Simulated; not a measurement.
Runs of the program on TaP. The structure is tetragonal, space group I4_1md (No. 109). The conventional cell has a = 3.325 Å, b = 3.325 Å, c = 11.401 Å, α = 90.00°, β = 90.00°, γ = 90.00°. Ta (site symmetry 2mm) has 6 P at 2.53 to 2.54 Å as nearest neighbours. Around P (site symmetry 2mm) lie 6 Ta at 2.53 to 2.54 Å. The cell is a database's computed one.

```csv
potentials or basis,cutoff (eV),basis error allowed,pressure (GPa),largest force (eV/Å)
"all-electron LAPW, non-relativistic",232,0.002 eV/atom,3.9,(a)
"all-electron LAPW, inner shells corrected to Dirac's equation",235,0.002 eV/atom,-4.2,0.01
all-electron PAW datasets made for the crystal,420,-,-4.2,0.01
"all-electron LAPW, scalar-relativistic",235,0.002 eV/atom,-4.2,0.01
```

Alike in all rows: task band structure; level PBEsol; no spin polarisation; cell as given; k mesh 11 × 11 × 11; smearing fermi-dirac 0.05 eV.

Fill in the values left out.

(a) 0.09.

Caveats: relativity is left out, which matters for the heavier elements (some runs).

The runs don't all hold the same shells in valence.

Cost: 4 timed runs behind this (PBEsol band structure; inputs of 4 atoms) took 3.1 to 3.7 min of wall time each, on 2 threads of Intel Xeon at 2.5 GHz (Skylake/Cascade Lake). The hosts were shared, so the times are rough. The program was a development build.
